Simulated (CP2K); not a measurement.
**ThSb under changes of volume**

One of the cells (32.155 Å³/atom); the others are scaled copies at fixed shape and fractional positions:

```xyz
2
Lattice="4.4971 0.0000 0.0000 2.2485 3.8946 0.0000 2.2485 1.2982 3.6719" Properties=species:S:1:pos:R:3 pbc="T T T"
Th    0.0000    0.0000    0.0000
Sb    4.4971    2.5964    1.8359
```

```yaml
Program: CP2K 2026.2
Functional: PBE
Potentials_or_basis: GTH_POTENTIALS Th GTH-PBE-q12; POTENTIAL_UZH Sb GTH-PBE-q5; DZVP-MOLOPT-SR-GTH, DZVP-MOLOPT-PBE-GTH basis
Density_cutoff: 6123 eV
k_mesh: 7 × 7 × 7
Occupations: fermi-dirac, width 0.05 eV
Spin: no spin polarisation
```

```tsv
volume (Å³/atom)	energy over the lowest point (meV/atom)	pressure (GPa)
30.264	40.59	6.5
30.894	19.39	4.4
31.525	?	?
32.155	0.00	0.7
32.786	0.32	-0.8
33.416	6.45	-2.2
```

What does the run at 31.525 Å³/atom give?

Energy over the lowest point 6.12 meV/atom; pressure 2.5 GPa.

Worked out: A Birch-Murnaghan fit of order 3 (a polynomial in V^(-2/3)) to the other rows has its minimum at 32.43 Å³/atom with B0 = V·E''(V) = 80 GPa and B' = 4.4. It gives 6.11 meV/atom at 31.525 Å³/atom, against the run's 6.12, and -dE/dV = 2.4 GPa, against 2.5.

Energies are extrapolated to zero smearing.

Caveats: the basis of atomic orbitals isn't converged, which shifts pressures, moduli and gaps.

Cost: 6 timed runs behind this (PBE single point; inputs of 2 atoms) took 51 to 79 s of wall time each (median 68 s), on 4 threads of Arm Neoverse V1. Launch command: `OMP_NUM_THREADS=4 cp2k.psmp -i thsb_eos.inp -o thsb_eos.out`. The hosts were shared, so the times are rough.
